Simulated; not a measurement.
# ZrO2: a test of stability by relaxation, part 2 of 3

The task, for ZrO2: disturb the structure and relax it again and break the symmetry and see whether a relaxation comes back.

DFT r2SCAN, scalar-relativistic, plane waves, PAW. The steps go on from the part before.

## Step 5: Relaxation of the disturbed structure

The COD entry's cell or inner coordinates are ideal or old and differ from later refinements, so a difference from it is no clean test against experiment.

The input, input.yaml:

```yaml
crystal:
  lattice:
    - [0.0464567832, 2.1238376782, 2.3369781803]
    - [2.8739743285, -0.2737941002, 2.6572290637]
    - [2.693005789, 2.2631200221, -0.0928255607]
  atoms:
    - { symbol: Zr, position: [-0.0025379217, 0.004503048, -0.0034182721] }
    - { symbol: O, position: [0.2506784865, 0.2442120066, 0.2536734007] }
    - { symbol: O, position: [0.7518594352, 0.7512849454, 0.7497448714] }
basis:
  ecutwfc: 500
kpoints:
  mp_grid: { grid: [8, 8, 8] }
hamiltonian:
  xc: r2scan
scf:
  occupations: { method: gaussian, width: 0.05 }
output:
  forces: true
  stress: true
  eigenvalues: true
relax:
  adjacent_minimum: "off"
  f_tol: 0.01
  max_steps: 80
  cell: { stress_tol: 0.1 }
```

On the command line:

```bash
> dft run input.yaml --threads 1 --pin off --max-ram 2560MiB --backend cpu --events-out ev --progress --plain --runs-dir out
```

Log:

```text
Warning: RAYON_NUM_THREADS=1 ignored (pool sized by the plan → 1); use --threads N
Engine: dft, x86_64-unknown-linux-gnu
Pseudopotentials: kind: paw
Pseudopotential: Zr, paw, valence charge 12, recommended cutoff 500 eV (meta_gga), Zr.paw
Pseudopotential: O, paw, valence charge 6, recommended cutoff 500 eV (meta_gga), O.paw
Functional definition: r2SCAN
  parameter k0 = 0.174
  parameter k1 = 0.065
  parameter a1 = 4.9479
  exchange = r2scan_x(k0 = k0, k1 = k1, a1 = a1)
  correlation = r2scan_c
Crystal: 3 atoms, lattice volume = 32.410 Å³
Basis set: ecut = 500 eV, 827 PW (Γ), exchange–correlation on 96×120×108 points (64 copies of the dense FFT grid, shifted against one another)
Bands: 16, of which v1, the nominal top of the filled ones, is band 12 counted from 1 (11 counted from 0)
Symmetry: 1 space group operations
Space group: P1 (ITA 1), of the structure as read, at distance tolerance 3.2e-5 Å
k-points: 260 of 512 (time reversal used)
Non-local potential: Zr, projectors of the file, l = 0: 3, l = 1: 2, l = 2: 2, l = 3: 2
Non-local potential: O, projectors of the file, l = 0: 2, l = 1: 2, l = 2: 1
PAW form: soft (Blöchl's): semilocal exchange-correlation on the pseudo side does not see the compensation charge
PAW frozen core: Zr, regenerated for the run's functional (the file was generated under x = pbe(κ = 0.804, μ = 0.2195149727645171), c = pbe(β = 0.06672455060314922))
PAW frozen core: O, regenerated for the run's functional (the file was generated under x = pbe(κ = 0.804, μ = 0.2195149727645171), c = pbe(β = 0.06672455060314922))
PAW one-centre angular grid: Zr, 590 points (default); XC on 160 Gauss nodes
PAW one-centre angular grid: O, 302 points (default); XC on 160 Gauss nodes
Initial density: superposition of atomic densities (neutral atoms: chi_scale 0, normalization atom), corrected by the library's trained network
Initial wavefunctions: pseudopotential atomic-orbital guess
Functional: x = r2scan, c = r2scan; τ floored in thin density (d = 2e-4 eV/Å³)
SCF iter   1: F=—  HF=-5336.954821 eV  |F-HF|=—  |Δ(HF+E_count)|=         —  Δρ=1.72e-2  dr2=1.16e-1  dr2_τ=2.16e-1  ethr=1.77e-3  ⟨swp⟩=6.1  Hψ=21302  notcnv=0
preconditioner: auto → none  [insulator: Δε(μ)=2.187 eV  Ē_g=18.211 eV  σ=0.050 eV  W_gap=1.00  n_scr=12 (ndim 8)  ℏωp=30.6 eV  f_vac=0.019  D(μ)=0.00/eV (n_scr^D=0)  ε∞_Penn≈3.8]
SCF iter   2: F=—  HF=-5337.030201 eV  |F-HF|=—  |Δ(HF+E_count)|=   7.54e-2  Δρ=1.32e-2  dr2=3.37e-2  dr2_τ=1.15e-2  ethr=4.85e-4  ⟨swp⟩=2.6  Hψ=9544  notcnv=0
SCF iter   3: F=—  HF=-5337.022292 eV  |F-HF|=—  |Δ(HF+E_count)|=   7.91e-3  Δρ=3.63e-3  dr2=1.84e-3  dr2_τ=2.37e-4  ethr=1.40e-4  ⟨swp⟩=2.0  Hψ=7104  notcnv=0
SCF iter   4: F=—  HF=-5337.022481 eV  |F-HF|=—  |Δ(HF+E_count)|=   1.89e-4  Δρ=8.79e-4  dr2=1.19e-4  dr2_τ=2.40e-5  ethr=7.66e-6  ⟨swp⟩=2.9  Hψ=7560  notcnv=0
SCF iter   5: F=—  HF=-5337.022472 eV  |F-HF|=—  |Δ(HF+E_count)|=   8.68e-6  Δρ=1.36e-4  dr2=3.06e-6  dr2_τ=4.93e-7  ethr=4.96e-7  ⟨swp⟩=2.0  Hψ=5730  notcnv=0
SCF iter   6: F=—  HF=-5337.022473 eV  |F-HF|=—  |Δ(HF+E_count)|=   9.92e-7  Δρ=7.40e-5  dr2=1.23e-6  dr2_τ=1.83e-7  ethr=1.27e-8  ⟨swp⟩=2.0  Hψ=6289  notcnv=0
SCF iter   7: F=—  HF=-5337.022473 eV  |F-HF|=—  |Δ(HF+E_count)|=   8.24e-8  Δρ=2.70e-5  dr2=1.44e-7  dr2_τ=9.64e-9  ethr=5.14e-9  ⟨swp⟩=2.2  Hψ=5213  notcnv=0
SCF iter   8: F=-5337.022473 eV  HF=-5337.022473 eV  |F-HF|=1.67e-9  |Δ(HF+E_count)|=   4.15e-9  Δρ=4.97e-6  dr2=4.45e-9  dr2_τ=3.98e-10  ethr=4.17e-10  ⟨swp⟩=4.3  Hψ=14427  notcnv=0
SCF 1 converged in 8 iterations: F = -5337.022473 eV  dr2 = 4.45e-9
relax step   1: F+E_penalty+E_count = -5337.02247297 eV  Δ(F+E_penalty+E_count) = +0.000e0 eV  max|allowed force component| = 7.147e-1 eV/Å  Δτ_max = 0.0000 Å  P = +13.677 GPa  Ω = 32.410 Å³  (8 SCF iters, dr2 threshold 1.00e-7 eV, accepted)
Crystal: 3 atoms, lattice volume = 33.164 Å³
Basis set: ecut = 500 eV, 839 PW (Γ), exchange–correlation on 96×120×108 points (64 copies of the dense FFT grid, shifted against one another)
Initial density: handed on by an earlier stage of this run
Initial wavefunctions: those handed on with the density
iter 1 solved again at ethr=4.87e-5 eV; its pass at ethr=3.10e-3 eV (dr2=1.17e-2 eV) is discarded
SCF iter   1: F=—  HF=-5337.572484 eV  |F-HF|=—  |Δ(HF+E_count)|=         —  Δρ=6.93e-3  dr2=1.22e-2  dr2_τ=1.06e-1  ethr=4.87e-5  ⟨swp⟩=1.1  Hψ=32104  notcnv=0
preconditioner: auto → none  [insulator: Δε(μ)=2.894 eV  Ē_g=18.002 eV  σ=0.050 eV  W_gap=1.00  n_scr=12 (ndim 8)  ℏωp=30.2 eV  f_vac=0.029  D(μ)=0.00/eV (n_scr^D=0)  ε∞_Penn≈3.8]
SCF iter   2: F=—  HF=-5337.620634 eV  |F-HF|=—  |Δ(HF+E_count)|=   4.82e-2  Δρ=3.37e-3  dr2=1.64e-3  dr2_τ=3.11e-4  ethr=4.87e-5  ⟨swp⟩=2.0  Hψ=8063  notcnv=0
SCF iter   3: F=—  HF=-5337.621177 eV  |F-HF|=—  |Δ(HF+E_count)|=   5.43e-4  Δρ=2.07e-3  dr2=1.03e-3  dr2_τ=1.67e-4  ethr=6.84e-6  ⟨swp⟩=2.0  Hψ=6327  notcnv=0
SCF iter   4: F=—  HF=-5337.620953 eV  |F-HF|=—  |Δ(HF+E_count)|=   2.23e-4  Δρ=6.36e-4  dr2=3.53e-5  dr2_τ=9.41e-6  ethr=4.31e-6  ⟨swp⟩=2.0  Hψ=5779  notcnv=0
SCF iter   5: F=—  HF=-5337.620993 eV  |F-HF|=—  |Δ(HF+E_count)|=   3.93e-5  Δρ=1.19e-4  dr2=1.99e-6  dr2_τ=4.79e-7  ethr=1.47e-7  ⟨swp⟩=2.8  Hψ=7244  notcnv=0
SCF iter   6: F=—  HF=-5337.620994 eV  |F-HF|=—  |Δ(HF+E_count)|=   1.02e-6  Δρ=4.22e-5  dr2=4.24e-7  dr2_τ=5.37e-8  ethr=1.25e-9  ⟨swp⟩=6.0  Hψ=20122  notcnv=0
SCF iter   7: F=-5337.620994 eV  HF=-5337.620994 eV  |F-HF|=4.77e-8  |Δ(HF+E_count)|=   3.62e-8  Δρ=2.05e-5  dr2=8.96e-8  dr2_τ=1.21e-8  ethr=1.25e-9  ⟨swp⟩=5.8  Hψ=16211  notcnv=0
SCF 2 converged in 7 iterations: F = -5337.620994 eV  dr2 = 8.96e-8
relax step   2: F+E_penalty+E_count = -5337.62099353 eV  Δ(F+E_penalty+E_count) = -5.985e-1 eV  max|allowed force component| = 4.748e-1 eV/Å  Δτ_max = 0.0199 Å  P = +3.953 GPa  Ω = 33.164 Å³  energy of the carried Pulay correction = -6.560e-4 eV  (7 SCF iters, dr2 threshold 3.00e-7 eV, accepted)
Crystal: 3 atoms, lattice volume = 32.957 Å³
iter 1 solved again at ethr=5.97e-5 eV; its pass at ethr=3.10e-3 eV (dr2=1.43e-2 eV) is discarded
SCF iter   1: F=—  HF=-5337.901089 eV  |F-HF|=—  |Δ(HF+E_count)|=         —  Δρ=7.75e-3  dr2=1.54e-2  dr2_τ=1.16e-1  ethr=5.97e-5  ⟨swp⟩=1.2  Hψ=31375  notcnv=0
preconditioner: auto → none  [insulator: Δε(μ)=3.723 eV  Ē_g=18.154 eV  σ=0.050 eV  W_gap=1.00  n_scr=14 (ndim 8)  ℏωp=30.3 eV  f_vac=0.022  D(μ)=0.00/eV (n_scr^D=0)  ε∞_Penn≈3.8]
SCF iter   2: F=—  HF=-5337.935987 eV  |F-HF|=—  |Δ(HF+E_count)|=   3.49e-2  Δρ=3.87e-3  dr2=2.28e-3  dr2_τ=4.94e-4  ethr=5.97e-5  ⟨swp⟩=2.0  Hψ=8146  notcnv=0
SCF iter   3: F=—  HF=-5337.936412 eV  |F-HF|=—  |Δ(HF+E_count)|=   4.25e-4  Δρ=2.12e-3  dr2=1.01e-3  dr2_τ=1.86e-4  ethr=9.49e-6  ⟨swp⟩=2.0  Hψ=6568  notcnv=0
SCF iter   4: F=—  HF=-5337.936313 eV  |F-HF|=—  |Δ(HF+E_count)|=   9.98e-5  Δρ=6.30e-4  dr2=4.12e-5  dr2_τ=9.26e-6  ethr=4.22e-6  ⟨swp⟩=2.0  Hψ=5767  notcnv=0
SCF iter   5: F=—  HF=-5337.936353 eV  |F-HF|=—  |Δ(HF+E_count)|=   4.07e-5  Δρ=1.33e-4  dr2=2.61e-6  dr2_τ=5.54e-7  ethr=1.72e-7  ⟨swp⟩=2.8  Hψ=7030  notcnv=0
SCF iter   6: F=—  HF=-5337.936355 eV  |F-HF|=—  |Δ(HF+E_count)|=   1.36e-6  Δρ=9.03e-5  dr2=2.19e-6  dr2_τ=2.85e-7  ethr=1.25e-9  ⟨swp⟩=6.5  Hψ=20447  notcnv=0
SCF iter   7: F=-5337.936354 eV  HF=-5337.936354 eV  |F-HF|=4.56e-9  |Δ(HF+E_count)|=   4.16e-7  Δρ=1.79e-5  dr2=3.77e-8  dr2_τ=5.65e-9  ethr=1.25e-9  ⟨swp⟩=3.3  Hψ=15844  notcnv=0
SCF 3 converged in 7 iterations: F = -5337.936354 eV  dr2 = 3.77e-8
relax step   3: F+E_penalty+E_count = -5337.93635426 eV  Δ(F+E_penalty+E_count) = -3.154e-1 eV  max|allowed force component| = 9.931e-2 eV/Å  Δτ_max = 0.0218 Å  P = +1.819 GPa  Ω = 32.957 Å³  energy of the carried Pulay correction = -4.777e-4 eV  (7 SCF iters, dr2 threshold 3.00e-7 eV, accepted)
[... 12 lines left out ...]
relax step   4: F+E_penalty+E_count = -5338.04738989 eV  Δ(F+E_penalty+E_count) = -1.110e-1 eV  max|allowed force component| = 5.557e-2 eV/Å  Δτ_max = 0.0209 Å  P = +0.597 GPa  Ω = 32.870 Å³  energy of the carried Pulay correction = -4.021e-4 eV  (7 SCF iters, dr2 threshold 3.00e-7 eV, accepted)
[... 10 lines left out ...]
relax step   5: F+E_penalty+E_count = -5338.05507651 eV  Δ(F+E_penalty+E_count) = -7.687e-3 eV  max|allowed force component| = 2.771e-3 eV/Å  Δτ_max = 0.0140 Å  P = -0.111 GPa  Ω = 32.939 Å³  energy of the carried Pulay correction = -4.618e-4 eV  (6 SCF iters, dr2 threshold 3.00e-7 eV, accepted)
[... 8 lines left out ...]
relax step   6: F+E_penalty+E_count = -5338.05509590 eV  Δ(F+E_penalty+E_count) = -1.939e-5 eV  max|allowed force component| = 3.043e-4 eV/Å  Δτ_max = 0.0006 Å  P = -0.073 GPa  Ω = 32.934 Å³  energy of the carried Pulay correction = -4.576e-4 eV  (4 SCF iters, dr2 threshold 1.08e-7 eV, accepted)
[... 13 lines left out ...]
relax step   7: F+E_penalty+E_count = -5338.05925088 eV  Δ(F+E_penalty+E_count) = -4.155e-3 eV  max|allowed force component| = 8.515e-4 eV/Å  Δτ_max = 0.0000 Å  P = +0.167 GPa  Ω = 32.934 Å³  stress off target by 5.73e-1 GPa  SCF on the basis re-selected at this cell (its energy is not comparable with the rows above)  (8 SCF iters)
[... 9 lines left out ...]
relax step   8: F+E_penalty+E_count = -5338.05937256 eV  Δ(F+E_penalty+E_count) = -1.217e-4 eV  max|allowed force component| = 1.777e-4 eV/Å  Δτ_max = 0.0014 Å  P = +0.004 GPa  Ω = 32.954 Å³  energy of the carried Pulay correction = -1.779e-5 eV  (4 SCF iters, dr2 threshold 3.00e-7 eV, accepted)
iter 1 solved again at ethr=3.90e-8 eV; its pass at ethr=3.10e-3 eV (dr2=9.36e-6 eV) is discarded
SCF iter   1: F=—  HF=-5338.059396 eV  |F-HF|=—  |Δ(HF+E_count)|=         —  Δρ=1.08e-4  dr2=2.95e-7  dr2_τ=6.14e-8  ethr=3.90e-8  ⟨swp⟩=3.4  Hψ=32648  notcnv=0
preconditioner: auto → none  [insulator: Δε(μ)=3.887 eV  Ē_g=18.193 eV  σ=0.050 eV  W_gap=1.00  n_scr=14 (ndim 8)  ℏωp=30.3 eV  f_vac=0.026  D(μ)=0.00/eV (n_scr^D=0)  ε∞_Penn≈3.8]
SCF iter   2: F=—  HF=-5338.059398 eV  |F-HF|=—  |Δ(HF+E_count)|=   1.66e-6  Δρ=5.52e-5  dr2=1.09e-7  dr2_τ=6.12e-7  ethr=1.23e-9  ⟨swp⟩=2.0  Hψ=6218  notcnv=0
SCF iter   3: F=—  HF=-5338.059398 eV  |F-HF|=—  |Δ(HF+E_count)|=   2.45e-7  Δρ=3.81e-5  dr2=1.32e-8  dr2_τ=3.09e-7  ethr=4.54e-10  ⟨swp⟩=2.0  Hψ=5848  notcnv=0
SCF iter   4: F=—  HF=-5338.059398 eV  |F-HF|=—  |Δ(HF+E_count)|=   1.57e-7  Δρ=4.13e-6  dr2=2.59e-10  dr2_τ=3.47e-9  ethr=5.50e-11  ⟨swp⟩=2.3  Hψ=7080  notcnv=0
SCF iter   5: F=-5338.059398 eV  HF=-5338.059398 eV  |F-HF|=7.09e-11  |Δ(HF+E_count)|=   5.69e-9  Δρ=5.12e-7  dr2=6.33e-11  dr2_τ=1.19e-11  ethr=1.00e-12  ⟨swp⟩=5.2  Hψ=16294  notcnv=0
SCF 9 converged in 5 iterations: F = -5338.059398 eV  dr2 = 6.33e-11
relax step   9: F+E_penalty+E_count = -5338.05939751 eV  Δ(F+E_penalty+E_count) = -2.494e-5 eV  max|allowed force component| = 1.739e-4 eV/Å  Δτ_max = 0.0000 Å  P = +0.004 GPa  Ω = 32.954 Å³  stress off target by 2.36e-2 GPa  SCF on the basis re-selected at this cell (its energy is not comparable with the rows above)  (5 SCF iters)
basis re-selected at this cell: Δ(F+E_penalty+E_count) = -2.494e-5 eV, ΔP = +0.000 GPa vs the last step (what re-selecting the basis moved, of the pressure what is left beyond the Pulay correction that the steps carried, after the strain that the cell walked since its last selection, with what the two solves' SCF thresholds leave and, on support functions, any second-order correction that the steps lacked; it is no measure of the basis error at this ecutwfc). This SCF's stress stands 2.36e-2 GPa from its target on what of the cell is left free (relax.cell.stress_tol is 1.00e-1 GPa) and its largest allowed force component is 1.74e-4 eV/Å (relax.f_tol is 1.00e-2 eV/Å): within both
SCF converged after 5 iterations
Free energy (F): -5338.059398 eV
Harris-Foulkes:  -5338.059398 eV  (|F-HF|=7.09e-11)
Internal energy: -5338.059398 eV  (E = F + TS)
E sigma→0 (E₀):  -5338.059398 eV
Fermi energy:    13.788093 eV
--- Per-component energies (eV) ---
  E_band       = -80.357971
  E_kinetic    = 689.424078
  E_local      = -1139.399709  (includes V_loc(G=0)·N_el)
  E_nonlocal   = 169.276717
  E_hartree    = 376.850393
  E_xc         = -305.740584
  E_vxc        = -426.450353  (∫ρ·V_xc dr)
  E_paw        = -3289.492449  (= ΣΔE_a)
  E_vpaw       = -152.708291  (= ΣTr[D̂ρ^β])
  E_aug_tail   = 0.001928  (compensation charges beyond the density's cutoff)
  E_vtau       = 25.796881  (kinetic-family band-sum trace: ∫τ·v_τ [+ j·A + Jᵃ·Aᵃ] dr)
  E_ewald      = -1838.751148
  E_core_change = -0.228623  (= ΣΔE_core)
  E_smearing   = -0.000000  (= −TS)
  E_closure    = -0.000000  (closes the sum)
  Σ components = -5338.059398   (vs F -5338.059398, Δ=0.00e0)
--- Forces (eV/Å), atoms counted from 1 ---
  atom   1  Zr     0.00002146    -0.00009943     0.00006236
  atom   2  O     -0.00004416     0.00017392    -0.00013270
  atom   3  O      0.00002269    -0.00007448     0.00007033
  max |Σ_I F_I| component: 1.38e-8 eV/Å
--- Stress (GPa, compression-positive) ---
        0.000619      -0.000608      -0.002167
       -0.000608       0.009985       0.017104
       -0.002167       0.017104       0.001857
  P = ⅓ Tr σ = 0.0042 GPa (0.042 kbar)
--- Band table (eV; the first three rows and the last of 260) ---
  k-point 0: bands = ["-37.7366", "-14.8258", "-14.8257", "-14.8257", "-7.3529", "-4.8232", "6.5266", "6.5270", "6.5274", "11.2953", "11.2955", "11.2959", "15.7312", "15.7314", "19.0338", "21.8139"]
  k-point 1: bands = ["-37.7294", "-14.9454", "-14.8362", "-14.8362", "-7.1290", "-4.9755", "6.6804", "6.6809", "6.9484", "10.9321", "11.0300", "11.0302", "16.0010", "16.0013", "19.4879", "21.2923"]
  k-point 2: bands = ["-37.7121", "-15.2134", "-14.8614", "-14.8614", "-6.6552", "-5.2438", "7.0593", "7.0596", "7.9444", "10.1998", "10.5456", "10.5459", "16.3960", "16.3967", "19.1908", "21.1427"]
  k-point 259: bands = ["-37.6875", "-15.5530", "-14.8969", "-14.8969", "-6.4045", "-5.1254", "7.5803", "7.5806", "9.2584", "9.3547", "10.1692", "10.1704", "16.3406", "16.3420", "18.4638", "20.8899"]
--- Relaxed structure (7 steps of the walk, 7 accepted, 2 SCFs on fresh bases) ---
  F+E_penalty+E_count = -5338.05939751 eV   max|allowed force component| = 1.739e-4 eV/Å   (the final SCF, on the basis selected at the relaxed cell)
  cell:  # Å, volume = 32.9545 Å³
    - [4.963461301640826e-5, 2.5442927667406194, 2.544359897611253]
    - [2.5447115508139038, -0.0003244286029498167, 2.5447166513290225]
    - [2.544678722260705, 2.5446198859777134, -0.00025042748724730945]
  atoms:
    - { symbol: Zr, position: [1.490939154097966e-6, -4.674596754613432e-6, 3.5801772886229155e-6] }
    - { symbol: O, position: [0.24997914427112441, 0.2500239801559432, 0.2500107731695516] }
    - { symbol: O, position: [0.7500193647897214, 0.7499806944408107, 0.7499856466531599] }
```

It took 11 min on 1 thread of Intel Xeon at 2.50GHz (Skylake/Cascade Lake), shared host; peak memory 0.6 GiB.

The steps of the relaxation:

| step | energy from step 1 (eV/cell) | largest force component (eV/Å) | pressure (GPa) | volume (Å³) |
| --- | --- | --- | --- | --- |
| 1 | 0.0000 | 0.7147 | 13.68 | 32.41 |
| 2 | -0.5985 | 0.4748 | 3.95 | 33.16 |
| 3 | -0.9139 | 0.0993 | 1.82 | 32.96 |
| 4 | -1.0249 | 0.0556 | 0.60 | 32.87 |
| 5 | -1.0326 | 0.0028 | -0.11 | 32.94 |
| 6 | -1.0326 | 0.0003 | -0.07 | 32.93 |
| 7 | -1.0368 | 0.0009 | 0.17 | 32.93 |
| 8 | -1.0369 | 0.0002 | 0.00 | 32.95 |
| 9 | -1.0369 | 0.0002 | 0.00 | 32.95 |

Step 1 is the start. Steps 7, 9 each repeat the geometry before them on a plane-wave basis chosen anew, so the energy can jump there without any move.

|  | before | after | change |
| --- | --- | --- | --- |
| a (Å) | 3.158 | 3.598 | +13.9 % |
| b (Å) | 3.924 | 3.599 | -8.3 % |
| c (Å) | 3.519 | 3.599 | +2.3 % |
| α (°) | 60.14 | 60.01 | -0.2 % |
| β (°) | 64.90 | 60.00 | -7.5 % |
| γ (°) | 62.29 | 60.00 | -3.7 % |
| volume (Å³/atom) | 10.80 | 10.98 | +1.7 % |
| shortest distance (Å) | 2.059 | 2.204 | +7.0 % |
| space group (0.01 Å) | P1 | Fm-3m | changed |

(Continued in part 3 of 3.)
